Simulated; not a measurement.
GaN with Sb replacing Ga — gradients around a point defect

Defect: Sb replacing Ga, neutral cell, 32 atoms; a supercell of GaN (wurtzite type, P6_3mc) built from a COD entry, with the ions relaxed around the defect (PBE).

Space group P3m1 (No. 156); a = 6.3600, c = 10.3320 Å, γ = 120.00°.

| site | Wyckoff | site symmetry | x | y | z |
| --- | --- | --- | --- | --- | --- |
| Sb | 1a | 3m. | 0.0000 | 0.0000 | 0.0103 |
| Ga2 | 1a | 3m. | 0.0000 | 0.0000 | 0.4815 |
| Ga3 | 3d | .m. | 0.0015 | 0.5008 | 0.9969 |
| Ga4 | 3d | .m. | 0.9965 | 0.4983 | 0.5011 |
| Ga9 | 3d | .m. | 0.1710 | 0.8290 | 0.2578 |
| Ga10 | 3d | .m. | 0.1663 | 0.8337 | 0.7375 |
| Ga15 | 1c | 3m. | 0.6667 | 0.3333 | 0.2464 |
| Ga16 | 1c | 3m. | 0.6667 | 0.3333 | 0.7504 |
| N17 | 1a | 3m. | 0.0000 | 0.0000 | 0.2520 |
| N18 | 1a | 3m. | 0.0000 | 0.0000 | 0.6793 |
| N19 | 3d | .m. | 0.0024 | 0.5012 | 0.1852 |
| N20 | 3d | .m. | 0.9946 | 0.4973 | 0.6873 |
| N25 | 3d | .m. | 0.1729 | 0.8271 | 0.4450 |
| N26 | 3d | .m. | 0.1736 | 0.8264 | 0.9251 |
| N31 | 1c | 3m. | 0.6667 | 0.3333 | 0.4340 |
| N32 | 1c | 3m. | 0.6667 | 0.3333 | 0.9391 |

One atom of each set is listed.

Level of theory: DFT, PBE, plane waves and PAW, scalar-relativistic, 420 eV cutoff, Γ-centred 4×4×2 k-points, Fermi–Dirac smearing 0.01 eV.

C_Q = eQV_zz/h, which is 24.18 MHz for Q = 1 b and V_zz = 10²¹ V/m²; η = (V_xx − V_yy)/V_zz.

Moments used: Q(121Sb) = -543.0 mb; Q(14N) = 20.44 mb; Q(69Ga) = 171.0 mb.

The last gradient column comes from a run on the pure host: its own cell of 4 atoms at the same lattice, PBE, 12×12×7 k-points, ions relaxed with PBE. Small differences can come from the two k-meshes. Its pressure is 7 GPa.

Question: List the sites by distance from the defect with their parameters.

Answer: The run is not spin-polarised.

| site | atoms alike | distance (Å) | V_zz (10²¹ V/m²) | η | C_Q (MHz) | V_zz (η) in the pure host |
| --- | --- | --- | --- | --- | --- | --- |
| Sb | 1 | 0.00 | -13.32 | 0.00 | 175 | Ga 0.42 (0.00) |
| N26 | 3 | 2.11 | -0.64 | 0.48 | -0.318 | 0.024 (0.00) |
| N17 | 1 | 2.50 | -5.78 | 0.00 | -2.85 | 0.024 (0.00) |
| Ga9 | 3 | 3.18 | -3.89 | 0.52 | -16.1 | 0.42 (0.00) |
| Ga3 | 3 | 3.18 | 1.52 | 0.82 | 6.29 | 0.42 (0.00) |
| Ga10 | 3 | 3.36 | 3.81 | 0.06 | 15.7 | 0.42 (0.00) |
| N18 | 1 | 3.42 | -0.72 | 0.00 | -0.358 | 0.024 (0.00) |
| N19 | 3 | 3.66 | 0.56 | 0.05 | 0.277 | 0.024 (0.00) |
| N32 | 1 | 3.75 | -0.41 | 0.00 | -0.205 | 0.024 (0.00) |
| Ga2 | 1 | 4.87 | 4.60 | 0.00 | 19.0 | 0.42 (0.00) |
| N31 | 1 | 5.71 | 0.27 | 0.00 | 0.134 | 0.024 (0.00) |
| Ga4 | 3 | 5.98 | 1.23 | 0.13 | 5.09 | 0.42 (0.00) |

The nearest sites are listed, then the nearest (where missing) and the farthest of each element, and those where the tensor moves most: 12 of 16 sites, with |V_zz| up to 1.58 on the others.

Against the pure host, among the host's own atoms, the gradient tensor moves most on N17 at 2.50 Å, by 5.80 along its most changed direction (V_zz from 0.024 to -5.78); on Ga4, the farthest listed (5.98 Å), it moves by 1.00. On Ga9 and Ga3 the largest value lies along another axis than in the host, so the two V_zz can't be compared directly.

The impurity has 3 N at 2.11 Å; also 1 N at 2.50 Å.

The defect repeats with the cell of 32 atoms, so it feels its images. Ga3, N19, N32, N31 and Ga4 lie about as near to a second image as to the first, so V_zz and η there (zeros too) aren't those beside a lone defect. The relaxation keeps the site symmetry 3m of the start, so the impurity can move only along its axis; a start off the site could end lower. Without spin–orbit coupling (the program notes it for Sb) the gradients can shift by some per cent, and by up to a factor of two as the program warns. With these PAW files V_zz is typically within 2 to 3 % of all-electron values, but misses above 10 % occur on Sb. With a gap of 0.7 eV on this mesh, small gradients can still move by 0.1 × 10²¹ V/m² or more as the k-mesh gets denser. The cell keeps the host's lattice, and with the defect in it the PBE pressure is 13 GPa.

Of two timed runs behind this (inputs of 4 to 32 atoms), the shorter took 47 s of wall time and the longer 7.1 min, on one thread of Arm Neoverse N1 or Arm Neoverse V1. Launch command: `dft run input.yaml --threads 1 --pin off --max-ram 3072MiB --backend cpu --events-out ev --progress --plain --runs-dir out`. The machines were shared with other jobs. The program was a development build.
